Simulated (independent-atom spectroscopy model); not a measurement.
Simulated for a thin specimen: atoms × partial cross section (first Born approximation, Dirac-Hartree-Slater continuum), single scattering, no white lines or giant resonances. Listed are K, p, d and f edges from 35 to 3200 eV; where a pair is split by more than 0.35 of the window only the lower edge is given, and overlap of windows is ignored. Conditions: 100 keV beam, collection semi-angle 20 mrad, window 200 eV.

Task: Every element of the compound shows at least one peak. Which elements are present, and in what ratio?

```tsv
edge (eV)	relative intensity
156	100.0
299	9.7
532	5.5
1071	0.58
2080	0.20
```

In this model the signal per atom, relative to the largest, is 1.00 for the peak at 156, 0.0276 for the peak at 532, 0.00576 for the peak at 1071.

Result: NaYO₂. Assignments: 156 Y M4,5, 299 Y M2,3, 532 O K, 1071 Na K, 2080 Y L3. Intensity over signal per atom gives Y 100.0/1.00 ≈ 100, O 5.5/0.0276 ≈ 200, Na 0.58/0.00576 ≈ 100, in the ratio 1 : 2 : 1.
